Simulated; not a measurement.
**SnS: response to strain**

SnS is deformed so: zz strain of -2 %. What stress and forces result, by LAPW, PAW and all-electron datasets made for the crystal?

Program: an electronic-structure code. Level of theory: DFT PBE, scalar-relativistic. These are calculated values, not measurements.

## (1) The system as given

Symmetry: Fm-3m, No. 225, cubic system. Conventional cell: a = 5.800 Å, b = 5.800 Å, c = 5.800 Å, α = 90.00°, β = 90.00°, γ = 90.00°. Around Sn (site symmetry m-3m) lie 6 S at 2.90 Å. S (site symmetry m-3m) is surrounded by 6 Sn at 2.90 Å.

As a file:

```
Sn S
1.0
     0.00000    2.90000    2.90000
     2.90000    0.00000    2.90000
     2.90000    2.90000    0.00000
Sn S
1 1
Direct
  0.50000 0.50000 0.50000
  0.00000 0.00000 0.00000
```

Atoms are numbered in the order of the input: Sn1, S2.

## (2) After the deformation

Space group Fm-3m before, I4/mmm after.

## (3) All-electron LAPW

input.yaml reads:

```yaml
crystal:
  lattice:
    - [0.0, 2.9, 2.842]
    - [2.9, 0.0, 2.842]
    - [2.9, 2.9, 0.0]
  atoms:
    - { symbol: Sn, position: [0.5, 0.5, 0.5] }
    - { symbol: S, position: [0.0, 0.0, 0.0] }
kpoints:
  mp_grid: { grid: [9, 9, 9] }
  band_path:
    path:
      - [0.0, 0.0, 0.0]
      - [0.0, 0.5, 0.5]
      - [0.25, 0.75, 0.5]
      - [0.0, 0.5, 0.0]
      - [0.0, 0.0, 0.0]
      - [0.5, 0.5, 0.0]
      - [0.3801541025, 0.6198458975, 0.0]
      - [-0.3801541025, 0.3801541025, 0.0]
      - [0.0, 0.0, 0.0]
    npoints: 5
scf:
  occupations: { method: fermi_dirac, width: 0.03 }
hamiltonian:
  xc: pbe
  pseudopotentials: { kind: all_electron, lapw: { basis_error: 0.0005 } }
output:
  forces: true
  stress: true
  eigenvalues: true
```

Command:

```sh
> dft run input.yaml --threads 1 --pin off --max-ram 3072MiB --backend cpu --events-out ev --progress --plain --runs-dir out
```

## (4) PAW on the default files

input.yaml reads:

```yaml
crystal:
  lattice:
    - [0.0, 2.9, 2.842]
    - [2.9, 0.0, 2.842]
    - [2.9, 2.9, 0.0]
  atoms:
    - { symbol: Sn, position: [0.5, 0.5, 0.5] }
    - { symbol: S, position: [0.0, 0.0, 0.0] }
kpoints:
  mp_grid: { grid: [9, 9, 9] }
scf:
  occupations: { method: fermi_dirac, width: 0.03 }
hamiltonian:
  xc: pbe
  pseudopotentials: { kind: paw }
output:
  forces: true
  stress: true
  eigenvalues: true
  efg: { contact_densities: true }
  write_density: true
  write_potential: true
  elf: true
  volumetric_format: npy
```

## (5) Datasets made for this crystal

Changes to input.yaml since step 4:

```diff
@@ -14,3 +14,3 @@
   xc: pbe
-  pseudopotentials: { kind: paw }
+  pseudopotentials: { kind: all_electron, datasets: crystal }
 output:
@@ -20,5 +20 @@
   efg: { contact_densities: true }
-  write_density: true
-  write_potential: true
-  elf: true
-  volumetric_format: npy
```

(Steps that only read results are left out.)

Before running it: what results should come out? Wanted: pressure; largest shear or deviatoric stress.

The runs gave:

| quantity | value |
| --- | --- |
| pressure | LAPW 2.74, PAW 2.74, crystal datasets 2.74 GPa |
| largest shear or deviatoric stress (LAPW) | 1.94 GPa |

What this shows: The largest part of the stress beyond the pressure is 1.94 GPa in size, in the zz component; the atoms are carried along and not relaxed. No run of the undeformed cell stands beside it, so the pressure holds what the given cell had before the change. PAW: stress within 0.01 GPa of LAPW. Crystal datasets: stress within 0.01 GPa of LAPW.

Cost: 3 timed runs behind this (inputs of 2 atoms) needed 7 to 20 s of wall time each, on one thread of AMD EPYC 7R43 (Zen 3). The hosts were shared with other jobs. The program was a development build.
